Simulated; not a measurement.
Input of a run:

File input.yaml:

```yaml
crystal:
  lattice:
    - [0.0, 2.3712425216, 2.3712425216]
    - [2.3712425216, 0.0, 2.3712425216]
    - [2.3712425216, 2.3712425216, 0.0]
  atoms:
    - { symbol: Sb, position: [0.0, 0.0, 0.0] }
kpoints:
  mp_grid: { grid: [10, 10, 10] }
scf:
  occupations: { method: fermi_dirac, width: 0.05 }
hamiltonian:
  xc: pbesol
  pseudopotentials: { kind: all_electron, lapw: { basis_error: 0.001 } }
output:
  forces: true
  stress: true
relax:
  f_tol: 0.01
  max_steps: 60
  cell: { p_target: 30 }
```

Potentials or basis: all-electron LAPW, scalar-relativistic.

Launch:

```bash
$ dft run input.yaml --threads 1 --pin off --max-ram 3072MiB --backend cpu --events-out ev --progress --plain --runs-dir out
```

Problem. What does it give for the space group after relaxing (to 0.05 Å)?

Solution. Fm-3m (No. 225).

Problem. Estimate the relaxed volume.

Solution. 20.32 Å³/atom.

Final structure:
```
Sb
1.0
     0.00000    2.16578    2.16578
     2.16578    0.00000    2.16578
     2.16578    2.16578    0.00000
Sb
1
Direct
  0.00000 0.00000 0.00000
```

Caveat: the volume moved by over 15 %. Spin-orbit coupling is left out, which matters for the levels of Sb.

The PBEsol cell relaxation behind this took 12 s of wall time on one thread of Arm Neoverse V1, with a peak memory of 0.24 GiB. The host was shared, so the time is rough. The program was a development build.
